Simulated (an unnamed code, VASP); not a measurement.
**Two plane-wave programs on MgSe**

The input INCAR:

```
SYSTEM = MgSe
PREC = Accurate
ENCUT = 520
EDIFF = 1E-6
ISMEAR = 0
SIGMA = 0.02
LREAL = .False.
LASPH = .True.
NELM = 100
ALGO = Normal
ISIF = 2
LWAVE = .False.
LCHARG = .False.
GGA = PS
NBANDS = 16
```

KPOINTS

```
Automatic mesh
0
Gamma
  9 9 4
  0 0 0
```

File POSCAR:

```
MgSe
1.0
    4.4186941615      0.0000000000      0.0000000000
   -2.2093470808      3.8267013955      0.0000000000
    0.0000000000      0.0000000000      6.9306933521
Mg Se
2 2
Direct
    0.6666666700      0.3333333300      0.4616376986
    0.3333333300      0.6666666700      0.9616376986
    0.6666666700      0.3333333300      0.9133623014
    0.3333333300      0.6666666700      0.4133623014
```

Input for the unnamed code:

```yaml
crystal:
  lattice:
    - [4.4186941615, 0.0, 0.0]
    - [-2.2093470808, 3.8267013955, 0.0]
    - [0.0, 0.0, 6.9306933521]
  atoms:
    - { symbol: Mg, position: [0.66666667, 0.33333333, 0.4616376986] }
    - { symbol: Mg, position: [0.33333333, 0.66666667, 0.9616376986] }
    - { symbol: Se, position: [0.66666667, 0.33333333, 0.9133623014] }
    - { symbol: Se, position: [0.33333333, 0.66666667, 0.4133623014] }
basis:
  ecutwfc: 420
kpoints:
  mp_grid: { grid: [9, 9, 4] }
hamiltonian:
  xc: pbesol
scf:
  occupations: { method: gaussian, width: 0.02 }
output:
  forces: true
  stress: true
  eigenvalues: true
```

Alike in both runs: task single point; functional PBEsol; k mesh 9 × 9 × 4; occupations gaussian, width 0.02 eV; no spin polarisation.

|  | VASP | unnamed code |
| --- | --- | --- |
| version | VASP 6.6.1 | unnamed code |
| potentials or method | VASP PAW PBE potentials, release 64 (Mg, Se) | scalar-relativistic, plane waves, PAW |
| plane-wave cutoff (eV) | 520 | 420 |
| valence electrons in the cell | 16 | 52 |

The unnamed code gave:

- gap on the k mesh at the Fermi level (eV): 1.46
- least direct gap on the mesh (eV): 1.46
- pressure (GPa): -3.5
- largest component of the traceless stress (GPa): 1.85
- rms of the force components (eV/Å): 0.242

Problem. What did VASP give for the same quantities?

Solution. gap on the k mesh at the Fermi level (eV): 1.46; least direct gap on the mesh (eV): 1.46; pressure (GPa): -3.5; largest component of the traceless stress (GPa): 1.85; rms of the force components (eV/Å): 0.243.

Atom by atom the forces differ by 0.001 eV/Å (rms over components). The two sets of potentials don't hold the same shells in valence.

Caveats: the PAW data sets were made with another functional, which shifts forces and pressure a little (VASP).

Cost of the runs:

- unnamed code: 17 s of wall time on 1 thread (processor not recorded), started by `dft run input.yaml --threads 1 --pin off --max-ram 1331MiB --backend cpu --events-out ev --progress --plain --runs-dir out`.

Each run was timed once on a shared host, so it is rough. A time includes anything else that the run computed. The unnamed code was a development build. These times show the scale of the cost.
